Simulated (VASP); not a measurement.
Runs of VASP 6.6.1 on MoSe2. The cell holds a slab with vacuum, 3 atoms: a = 3.284 Å, b = 3.284 Å, c = 21.225 Å, α = 90.00°, β = 90.00°, γ = 120.00°. 

```tsv
task	level	cell	k mesh	cutoff (eV)	grid for exact exchange (PRECFOCK)	exchange at q = 0	dipole correction	screening parameter	gap on the mesh (eV)	largest force (eV/Å)
relaxation of cell and atoms	PBE+D3(BJ)	relaxed	12 × 12 × 1	600	-	-	-	-	1.55	-
band structure	PBE0	P-6m2, 66.05 Å³/atom	9 × 9 × 1	520	Fast	truncated	yes	-	2.67	0.48
band structure	PBE+D3(BJ)	P-6m2, 66.05 Å³/atom	9 × 9 × 1	520	-	-	yes	-	1.55	-
band structure	HSE06	P-6m2, 66.05 Å³/atom	9 × 9 × 1	520	Fast	-	yes	0.2 1/A	(a)	0.49
```

Alike in all rows: potentials or basis VASP PAW PBE potentials, release 64 (Se, Mo_sv); no spin polarisation; smearing gaussian 0.03 eV.

Q: Fill in the values left out.

A: (a) 2.03.

Caveats: the cell's inner coordinates are idealised or old, which leaves forces on the atoms (some runs); the PAW data sets were made with another functional, which shifts forces and pressure a little (some runs).

A k mesh can miss the band edges, and the runs leave out spin-orbit coupling on Mo, Se.

Wall times with 3 atoms in the input: PBE+D3(BJ) band structure, 21 s; PBE+D3(BJ) cell relaxation, 99 s; HSE06 band structure, 13 min; PBE0 band structure, 14 min. They ran on 4 MPI ranks of Intel Xeon Platinum 8488C (Sapphire Rapids). Launch command: `mpirun -np 4 vasp_std > vasp.out`. Each time covers all that its run computed. The hosts were shared, so the times are rough.
